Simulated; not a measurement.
A 2-atom cell of CsI (Fm-3m) from a materials database (r2SCAN geometry), in the program:

```cif
data_structure
_symmetry_space_group_name_H-M 'Fm-3m'
_symmetry_Int_Tables_number 225
_cell_length_a 7.7855
_cell_length_b 7.7855
_cell_length_c 7.7855
_cell_angle_alpha 90.000
_cell_angle_beta 90.000
_cell_angle_gamma 90.000
_cell_volume 471.92
loop_
_atom_site_label
_atom_site_type_symbol
_atom_site_symmetry_multiplicity
_atom_site_Wyckoff_symbol
_atom_site_fract_x
_atom_site_fract_y
_atom_site_fract_z
_atom_site_occupancy
Cs1 Cs 4 a 0.00000 0.00000 0.00000 1
I1 I 4 b 0.50000 0.00000 0.00000 1
```

G0W0@r2SCAN with 443 empty bands, a screening cutoff of 140 eV and a 4×4×4 mesh (PAW, contour deformation) gives 6.329 eV over the mesh points, from an r2SCAN gap of 4.478 eV; it sums over 456 bands with 459 plane waves in the screening and a wave cutoff of 500 eV. No extrapolation in bands, cutoff or mesh was made for G0W0. Calculated for a static, non-magnetic cell.

(1) Estimate the gap with potentials of the kind norm-conserving.

(2) Estimate the gap with starting point PBE.

(3) Estimate the gap with empty bands 191, screening cutoff 80 eV.

(4) Estimate the gap with empty bands 815, screening cutoff 210 eV.

## Answers

(1) 6.330 eV (+0.001 eV), from a Kohn-Sham gap of 4.478 eV.

(2) 6.032 eV (-0.297 eV), from a Kohn-Sham gap of 3.925 eV.

(3) 6.181 eV (-0.148 eV), from a Kohn-Sham gap of 4.478 eV.

(4) 6.379 eV (+0.050 eV), from a Kohn-Sham gap of 4.478 eV.

No spin-orbit coupling is included; it can move band edges with weight on the heavy atoms by tenths of an eV.

Timing: 5 timed runs behind this (inputs of 2 atoms) needed 71 s to 25 min of wall time each (median 5.5 min), on 2 threads of Arm Neoverse N1. Launch command: `dft run input.yaml --threads 2 --pin off --max-ram 3686MiB --backend cpu --events-out ev --progress --plain --runs-dir out`. The hosts were shared with other jobs. The program was a development build.
